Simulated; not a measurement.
## Compressing AlGaN$_{2}$: a fit and a missing row

AlGaN$_{2}$, P3m1, a = 3.172 Å, c = 5.143 Å. The structure is a Materials Project entry; whether it is the stable form wasn't checked. The program: PBE, PAW, 420 eV, Γ-centred 9×9×6 mesh on 4 atoms, Gaussian smearing 0.02 eV; no spin polarisation. Shape and atoms are relaxed at each volume; pressure is positive in compression.

```tsv
V (Å³/atom)	P (GPa)
9.860	?
10.196	21.03
10.532	12.91
10.868	5.95
11.205	0.00
11.541	-5.09
11.877	-9.45
12.325	-14.30
```

Take V0 = 11.205 Å³/atom, fit the third-order Birch–Murnaghan form to the other rows, and predict the missing pressure.

With the Eulerian strain f = ½[(V0/V)^(2/3) − 1] and y = P/[3f(1 + 2f)^(5/2)], the form is the line y = B0 + 1.5 B0 (B0′ − 4) f. Rows (f, y): 0.03247, 184.5; 0.02108, 184.1; 0.01028, 183.4; -0.00975, 182.8; -0.01904, 182.3; -0.03077, 181.6. Means f = 0.0007117, y = 183.12; Σ(Δf)² = 0.003006, ΣΔfΔy = 0.1339; the slope is their ratio. y = 183.1 + 44.54 f GPa, so B0 = 183.1 GPa and B0′ = 4 + 2 × (44.54)/(3 × 183.1) = 4.16. At V = 9.860, f = 0.04449, y = 185.08 and P = 30.57 GPa. The run gave 30.52 GPa, so the fit is 0.05 GPa too high, a small miss on the scale of the series.

Wall-clock times with 4 atoms in the input, where recorded: PBE fixed-volume relaxation (7 runs), 9.8 to 18 s each; PBE cell relaxation, 36 s. They ran on one thread of Intel Xeon Platinum 8375C (Ice Lake). Each time covers all that its run computed. The hosts were shared with other jobs. The program was a development build.
